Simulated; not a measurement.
# Ga2AsP: an axial (c/a) deformation path

The task here is to estimate one member of a computed series from the others.

Computed with an electronic-structure code (DFT PBEsol, scalar-relativistic, plane waves, PAW, unless a step's input says otherwise).

1 further run of the same task is left out (set aside as unsound or not needed).

### The structure to begin with

Symmetry: R3m, No. 160, trigonal system. Conventional cell: a = 3.922 Å, b = 3.922 Å, c = 19.226 Å, α = 90.00°, β = 90.00°, γ = 120.00°. Ga (site symmetry 3m) is surrounded by 3 P at 2.39 Å and 1 As at 2.45 Å. Ga (site symmetry 3m) has 1 P at 2.36 Å and 3 As at 2.42 Å in its first shell of neighbours. P (site symmetry 3m) is surrounded by 4 Ga at 2.36 to 2.39 Å. As (site symmetry 3m) has 4 Ga at 2.42 to 2.45 Å in its first shell of neighbours.

Coordinates:

```
CELL_PARAMETERS angstrom
1.96108 1.13223 6.40863
-1.96108 1.13223 6.40863
0.00000 -2.26446 6.40863
ATOMIC_POSITIONS crystal
Ga 0.99750 0.99750 0.99750
Ga 0.50258 0.50258 0.50258
P 0.62511 0.62511 0.62511
As 0.12481 0.12481 0.12481
```

It goes back to an entry of the Materials Project, which need not be the stable form.

It is the result of an earlier relaxation at this level (volume 21.34 Å³/atom; gap on the mesh: 0.96 eV).

Set-up of the first run:

The input, input.yaml:

```yaml
crystal:
  lattice:
    - [1.9610798073, 1.1322299547, 6.408627701]
    - [-1.9610798073, 1.1322299547, 6.408627701]
    - [0.0, -2.2644599094, 6.408627701]
  atoms:
    - { symbol: Ga, position: [0.9975033829, 0.9975033829, 0.9975033829] }
    - { symbol: Ga, position: [0.5025786388, 0.5025786388, 0.5025786388] }
    - { symbol: P, position: [0.6251109482, 0.6251109482, 0.6251109482] }
    - { symbol: As, position: [0.1248070201, 0.1248070201, 0.1248070201] }
basis:
  ecutwfc: 420
kpoints:
  mp_grid: { grid: [12, 12, 12] }
hamiltonian:
  xc: pbesol
scf:
  occupations: { method: gaussian, width: 0.05 }
output:
  forces: true
  stress: true
  eigenvalues: true
  write_density: true
  write_potential: true
  elf: true
  volumetric_format: npy
```

Command:

```sh
> dft run input.yaml --threads 1 --pin off --max-ram 2560MiB --backend cpu --events-out ev --progress --plain --runs-dir out
```

Steps of the session up to this table: The reference: the undisturbed cell on the scan's mesh; At ρ = 0.850; At ρ = 1.200; At ρ = 0.920; At ρ = 1.100; ρ = 0.960; Point ρ = 1.050.

One of the session's tables, all rows but one given; the rest of the session is left out.

Collected from the runs (energy zero: the undisturbed cell):

| ρ | ΔE (meV/atom) | pressure (GPa) | gap on the mesh (eV) |
| --- | --- | --- | --- |
| 0.850 | 225.5 | 3.9 | 0.16 |
| 0.920 | 55.3 | 1.0 | 0.56 |
| 0.960 | 12.8 | 0.2 | 0.83 |
| 1.000 | 0.0 | 0.0 | 0.96 |
| 1.050 | 16.7 | 0.3 | 0.83 |
| 1.100 | ? | ? | ? |
| 1.200 | 207.8 | 3.7 | 0.00 |

**Question.** Estimate the row for ρ = 1.100.

Worked estimate for «ΔE (meV/atom)». A straight line through the neighbours (1.050, 16.7) and (1.200, 207.8) gives 16.7 + (207.8 − 16.7) × (1.100 − 1.050) / (1.200 − 1.050) = 80.4; a parabola fitted to 3 rows on both sides gives 56.9.

The run gave: ΔE (meV/atom): 61.3; pressure (GPa): 1.1; gap on the mesh (eV): 0.51. In «ΔE (meV/atom)» the line misses by +19.1 and the parabola by -4.4.

Where the gap reads zero, the mesh chosen for the insulator is on the coarse side.

Cost: 7 of the runs behind this (PBEsol single point; inputs of 4 atoms) needed 36 to 57 s of wall time each (median 43 s), on one thread of Intel Xeon Platinum 8259CL (Skylake/Cascade Lake). The hosts were shared, so the times are rough. The program was a development build.
